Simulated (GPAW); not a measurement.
Runs of GPAW 26.7.0 on TaC. The structure is cubic, space group Fm-3m (No. 225). Conventional cell: a = 4.446 Å, b = 4.446 Å, c = 4.446 Å, α = 90.00°, β = 90.00°, γ = 90.00°. Ta (site symmetry m-3m) is surrounded by 6 C at 2.22 Å. Around C (site symmetry m-3m) lie 6 Ta at 2.22 Å. 

| level | potentials or basis | cell | optimizer | fmax | max steps | target pressure | gap on the mesh (eV) | pressure (GPa) | relaxed volume (Å³/atom) |
| --- | --- | --- | --- | --- | --- | --- | --- | --- | --- |
| RPBE+D4 | the program's PAW data sets (release 1.2.1) made for this functional, pw | relaxed to 10 GPa | LBFGS | 0.02 eV/Å | 60 | 10 GPa | none | 10.1 | - |
| revPBE+D4 | the program's PAW data sets (release 1.2.1) made for this functional, pw | relaxed to 20 GPa | BFGS | 0.01 eV/Å | 40 | 20 GPa | none | 20.0 | - |
| PBEsol+D4 | PAW data sets generated in the run's folder for this functional, pw | relaxed | BFGS | 0.01 eV/Å | 60 | - | none | 0.0 | 10.87 |
| PBEsol+D3(BJ) | PAW data sets generated in the run's folder for this functional, pw | relaxed | BFGS | 0.05 eV/Å | 100 | - | none | 0.1 | (a) |
| RPBE+D3(BJ) | the program's PAW data sets (release 1.2.1) made for this functional, pw | relaxed to 20 GPa | BFGS | 0.05 eV/Å | 40 | 20 GPa | none | 19.8 | - |

Alike in all rows: task relaxation of cell and atoms; no spin polarisation; k mesh 10 × 10 × 10; cutoff (eV) 800; smearing fermi-dirac 0.05 eV.

**Question.** Fill in the values left out.

**Answer.** (a) 10.73.

Caveats: the real-space grid changes only in steps as the cell moves; pairwise dispersion overbinds metals, which lowers pressure and volume.

A k mesh can miss the band edges, and the runs leave out spin-orbit coupling on Ta.

A gap of «none» marks a metal or a gap under the smearing width.

Runs at the PBE level aren't shown here.

Wall-clock times with 2 atoms in the input: PBEsol+D3(BJ) cell relaxation, 67 s; RPBE+D3(BJ) cell relaxation, 70 s; RPBE+D4 cell relaxation, 2.2 min; PBEsol+D4 cell relaxation, 2.3 min; revPBE+D4 cell relaxation, 2.7 min. They ran on one thread of Arm Neoverse V1. This isn't a like-for-like benchmark. The hosts were shared, so the times are rough.
